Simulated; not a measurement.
# Sr$_{3}$SnO: experiment and calculation

**What was measured.**

“Realization of Epitaxial Thin Films of the Topological Crystalline Insulator Sr3SnO”, 2020, arxiv:1912.13431 quotes, for a bulk crystal of Sr3SnO: lattice constant a 5.1394 Å.

How close the calculation comes is told below.

Theory: DFT PBE, scalar-relativistic, plane waves, PAW.

Cutoff 420 eV; k points 8×8×8 on the computed 5-atom cell (Γ-centred); Gaussian smearing, width 0.10 eV; no spin polarisation.

Relaxed structure, symmetry kept:

```xyz
5
Lattice="5.1737 0.0000 0.0000 0.0000 5.1737 0.0000 0.0000 0.0000 5.1737" Properties=species:S:1:pos:R:3 pbc="T T T"
Sr    0.0000    2.5868    2.5868
Sr    2.5868    0.0000    2.5868
Sr    2.5868    2.5868    0.0000
Sn    0.0000    0.0000    0.0000
O     2.5868    2.5868    2.5868
```

```json
{"Space group": "Pm-3m (No. 221)", "Volume per atom": "27.70 Å³", "Formation energy from the elements' standard states (uncorrected)": "-1.507 eV/atom", "Kohn–Sham band gap": "none (metal)", "Density of states at the Fermi level": "0.05 states/eV per cell (so small that it hangs on the mesh: a semimetal, or crossings between mesh points)", "Bulk modulus": "44 GPa", "Its pressure derivative": "4.4", "Bader charges (e)": "Sr (3 in the cell) 1.28, Sn (1 in the cell) -2.31, O (1 in the cell) -1.52"}
```

Measured lattice constant a of Sr3SnO: 5.1394 Å (quoted in the paper above). This calculation gives 5.174 Å (+0.7 %). 3 values of this kind are on record (5.13767 to 5.1394 Å); this one was drawn at random among those near their median. The calculation is for 0 K without zero-point motion.

Cost: 9 runs of about 1.6 core-minutes in all, on Intel Xeon Platinum 8581C (Emerald Rapids) (shared hosts).